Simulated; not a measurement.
Input, command and steps of a relaxation.

```yaml
crystal:
  lattice:
    - [-2.1869275092, 2.1869275092, 4.1763626023]
    - [2.1869275092, -2.1869275092, 4.1763626023]
    - [2.1869275092, 2.1869275092, -4.1763626023]
  atoms:
    - { symbol: Mo, position: [0.2570907468, 0.2570907468, 0.0] }
    - { symbol: Mo, position: [0.0070907468, 0.5070907468, 0.5] }
    - { symbol: Mo, position: [0.4929092532, 0.9929092532, 0.5] }
    - { symbol: Mo, position: [0.7429092532, 0.7429092532, 0.0] }
    - { symbol: "N", position: [0.0, 0.0, 0.0] }
    - { symbol: "N", position: [0.75, 0.25, 0.5] }
basis:
  ecutwfc: 420
kpoints:
  mp_grid: { grid: [12, 12, 12] }
hamiltonian:
  xc: pbe
scf:
  occupations: { method: gaussian, width: 0.1 }
output:
  forces: true
  stress: true
  eigenvalues: true
relax:
  adjacent_minimum: "off"
  f_tol: 0.01
  max_steps: 30
  cell: { stress_tol: 0.1, fix: [volume] }
```

```bash
dft run input.yaml --threads 1 --pin off --max-ram 2560MiB --backend cpu --events-out ev --progress --plain --runs-dir out
```

Method: DFT PBE, scalar-relativistic, plane waves, PAW.

The volume is held at 1.1 times that of the relaxed cell.

Of 4 frames 3 are shown, positions in Å and forces in eV/Å; the SCF threshold varies from step to step. Steps run on the plane waves of an earlier cell, with a Pulay correction in the pressure. The basis is chosen afresh for the last frame, the zero of the energies, and at times for earlier ones too; energy and pressure step there, also at an unchanged geometry.

```xyz
6
Lattice="-2.1869 2.1869 4.1764 2.1869 -2.1869 4.1764 2.1869 2.1869 -4.1764" Properties=species:S:1:pos:R:3:forces:R:3 pbc="T T T" step=1 free_energy_over_end_meV_per_atom=1.44 pressure_GPa=-22.89
Mo    0.0000    0.0000    2.1474    0.0000    0.0000   -0.1716
Mo    2.1869    0.0000    0.0592    0.0000    0.0000   -0.1716
Mo    2.1869    0.0000    4.1171    0.0000    0.0000    0.1716
Mo    0.0000    0.0000    6.2053    0.0000    0.0000    0.1716
N     0.0000    0.0000    0.0000    0.0000    0.0000    0.0000
N     0.0000    2.1869    2.0882    0.0000    0.0000    0.0000
6
Lattice="-2.1812 2.1812 4.1982 2.1812 -2.1812 4.1982 2.1812 2.1812 -4.1982" Properties=species:S:1:pos:R:3:forces:R:3 pbc="T T T" step=2 free_energy_over_end_meV_per_atom=0.11 pressure_GPa=-22.18
Mo    0.0000    0.0000    2.1389    0.0000    0.0000   -0.0515
Mo    2.1812    0.0000    0.0398    0.0000    0.0000   -0.0515
Mo    2.1812    0.0000    4.1583    0.0000    0.0000    0.0515
Mo    0.0000    0.0000    6.2574    0.0000    0.0000    0.0515
N     0.0000    0.0000    0.0000    0.0000    0.0000    0.0000
N     0.0000    2.1812    2.0991    0.0000    0.0000    0.0000
6
Lattice="-2.1806 2.1806 4.2008 2.1806 -2.1806 4.2008 2.1806 2.1806 -4.2008" Properties=species:S:1:pos:R:3:forces:R:3 pbc="T T T" step=4 free_energy_over_end_meV_per_atom=0.00 pressure_GPa=-21.93
Mo    0.0000    0.0000    2.1339    0.0000    0.0000   -0.0037
Mo    2.1806    0.0000    0.0335    0.0000    0.0000   -0.0037
Mo    2.1806    0.0000    4.1672    0.0000    0.0000    0.0037
Mo    0.0000    0.0000    6.2676    0.0000    0.0000    0.0037
N     0.0000    0.0000    0.0000    0.0000    0.0000    0.0000
N     0.0000    2.1806    2.1004    0.0000    0.0000    0.0000
```

Time: 2.2 min on 1 thread of Arm Neoverse V1, on a shared host, peak memory 0.63 GiB.